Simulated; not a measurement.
This is a one-shot G0W0 calculation with a plane-wave code on ZrO2 (Fm-3m) from a database structure; the level of theory is G0W0@r2SCAN with 244 empty bands, a screening cutoff of 220 eV and a 6×6×6 mesh. The cell was relaxed beforehand with r2SCAN.

```yaml
crystal:
  lattice:
    - [0.0, 2.5447138353, 2.5447138353]
    - [2.5447138353, 0.0, 2.5447138353]
    - [2.5447138353, 2.5447138353, 0.0]
  atoms:
    - { symbol: Zr, position: [0.0, 0.0, 0.0] }
    - { symbol: O, position: [0.25, 0.25, 0.25] }
    - { symbol: O, position: [0.75, 0.75, 0.75] }
kpoints:
  mp_grid: { grid: [6, 6, 6] }
hamiltonian:
  xc: r2scan
scf:
  occupations: { method: fixed }
gw:
  n_empty_bands: 244
  ecut_chi: 220
  qp_bands: [v2, c2]
  qp_kpoints: band_edges
  screening: { model: contour_deformation }
```

Some lines of the output have been replaced by numbered gaps.
```
Pseudopotential: Zr, paw, valence charge 12, recommended cutoff 500 eV (meta_gga)
Pseudopotential: O, paw, valence charge 6, recommended cutoff 500 eV (meta_gga)
Functional definition: r2SCAN
Crystal: 3 atoms, lattice volume = 32.957 Å³
[1]
Bands: 16, of which v1, the nominal top of the filled ones, is band 12 counted from 1 (11 counted from 0)
Symmetry: 48 space group operations
Space group: Fm-3m (ITA 225)
k-points: 16 of 216
preconditioner: auto → none  [insulator: Δε(μ)=4.236 eV  ℏωp=30.3 eV]
SCF 1 converged in 6 iterations: F = -5338.059404 eV  dr2 = 1.78e-8
Free energy (F): -5338.059404 eV
Fermi energy:    11.843403 eV
--- Per-component energies (eV) ---
  E_band       = -80.386043
  E_kinetic    = 689.417364
  E_local      = -1139.457107
  E_nonlocal   = 169.276127
  E_hartree    = 376.867003
  E_xc         = -305.738854
  E_vxc        = -426.447942
  E_paw        = -3289.491662
  E_vpaw       = -152.707492
  E_vtau       = 25.796893
  E_ewald      = -1838.705580
  E_core_change = -0.228623
--- G₀W₀: contour deformation, 6 samples at zero and on the imaginary axis and 2 off it, 216 q-points, 244 empty bands' worth ---
    ik  band        ε_KS         Σx   Σc(E_QP)       V_xc       Z   E_QP_lin       E_QP  E_QP is
     0    11     11.2944   -26.1606     4.1681   -21.5010  0.7665    10.8002    10.8029  root
     0    12     11.2944   -26.1606     4.1681   -21.5010  0.7665    10.8002    10.8029  root
     0    13     15.7299   -10.4349    -5.5269   -16.6541  0.8090    16.4271    16.4223  root
     0    14     15.7299   -10.4349    -5.5269   -16.6541  0.8090    16.4271    16.4223  root
     1    11     10.8668   -25.4026     4.0366   -20.8414  0.7665    10.3390    10.3422  root
     1    12     10.8668   -25.4026     4.0366   -20.8414  0.7665    10.3390    10.3422  root
     1    13     16.1518   -11.3307    -5.4370   -17.5056  0.8013    16.8955    16.8898  root
     1    14     16.1518   -11.3307    -5.4370   -17.5056  0.8013    16.8955    16.8898  root
     2    11     10.3092   -25.3714     4.1942   -20.6120  0.7620     9.7399     9.7440  root
     2    12     10.3092   -25.3714     4.1942   -20.6120  0.7620     9.7399     9.7440  root
     2    13     16.4605   -11.4427    -5.5728   -17.7918  0.7978    17.2436    17.2368  root
     2    14     16.4605   -11.4427    -5.5728   -17.7918  0.7978    17.2436    17.2368  root
     3    11     10.1686   -25.9674     4.4236   -20.9709  0.7583     9.5913     9.5957  root
     3    12     10.1686   -25.9674     4.4236   -20.9709  0.7583     9.5913     9.5957  root
     3    13  [2]
     3    14     16.3396   -10.8756    -5.6998   -17.3450  0.8018    17.1158    17.1092  root
     4    11     11.3360   -26.3826     4.1858   -21.7159  0.7662    10.8526    10.8551  root
     4    12     11.3360   -26.3826     4.1858   -21.7159  0.7662    10.8526    10.8551  root
     4    13     16.0262   -10.4797    -5.6827   -16.8847  0.8050    16.7540    16.7484  root
     4    14     16.3644   -11.7586    -5.3630   -17.8734  0.7979    17.1223    17.1162  root
     6    11  [3]
     6    12     10.5625   -25.9305     4.2490   -21.1456  0.7619    10.0230    10.0266  root
     6    13     16.4705   -11.5013    -5.3630   -17.6211  0.7992    17.2334    17.2273  root
     6    14     16.5575   -10.9351    -5.8107   -17.5304  0.7980    17.3493    17.3421  root
     7    11      9.6974   -25.3069     4.3851   -20.3412  0.7557     9.1119     9.1168  root
     7    12     11.0230   -26.3549     4.2203   -21.6363  0.7642    10.5219    10.5248  root
     7    13  [4]
     7    14     16.8562   -11.8406    -5.6330   -18.2808  0.7909    17.6712    17.6633  root
     8    11  [5]
     8    12     11.3672   -26.5261     4.1908   -21.8609  0.7661    10.8903    10.8928  root
     8    13     16.1745   -10.8617    -5.5934   -17.1960  0.8029    16.9213    16.9154  root
     8    14     16.7277   -12.2460    -5.4211   -18.4632  0.7913    17.5312    17.5239  root
     9    11     10.9901   -26.2647     4.1859   -21.5908  0.7641    10.4994    10.5022  root
     9    12     10.9901   -26.2647     4.1859   -21.5908  0.7641    10.4994    10.5022  root
     9    13     16.4273   -11.6194    -5.1933   -17.5354  0.7986    17.1554    17.1499  root
     9    14     16.7029   -10.6669    -6.0485   -17.5047  0.7945    17.5000    17.4922  root
  […]
```

The points are ik 0 = (0, 0, 0) (Γ), ik 1 = (0, 0, 1/6), ik 2 = (0, 0, 1/3), ik 3 = (0, 0, -1/2), ik 4 = (0, 1/6, 1/6), ik 6 = (0, 1/6, -1/2), ik 7 = (0, 1/6, -1/3), ik 8 = (0, 1/6, -1/6), ik 9 = (0, 1/3, 1/3), ik 10 = (0, 1/3, -1/2), ik 11 = (0, 1/3, -1/3), ik 12 = (0, -1/2, -1/2); band 12 is the last filled one.

**Question.** Fill in the blanks. They hold quasiparticle rows, cutoff and plane waves at Γ.

**Answer.**
```
[1]
Basis set: ecut = 500 eV, 869 PW (Γ)
[2]
     3    13     16.3396   -10.8756    -5.6998   -17.3450  0.8018    17.1158    17.1092  root
[3]
     6    11     10.2085   -25.8833     4.3626   -20.9622  0.7588     9.6458     9.6500  root
[4]
     7    13     16.1949   -10.8205    -5.4832   -17.0406  0.8053    16.9373    16.9317  root
[5]
     8    11      9.9325   -24.4320     4.0358   -19.8020  0.7621     9.3336     9.3384  root
```
Only the leading digits can be foreseen; the rest is this run's record.

Over the mesh points the r2SCAN gap of 3.89 eV becomes a quasiparticle gap of 5.00 eV (k = (0, -1/2, -1/2) to Γ), a change of +1.11 eV. Renormalisation factors Z lie between 0.76 and 0.81. G0W0 here is at a finite number of bands, screening cutoff and k mesh, not at the basis limit.

**Question.** What wall time did it need on 1 × NVIDIA H100 80GB HBM3 with 2 threads of AMD EPYC 7R13 Processor (Zen 3) (shared host), and what peak of host memory did it reach?

**Answer.** About 34 s, with a peak of 1.5 GiB.

The values are computed, spin-unpolarised, and not measurements.
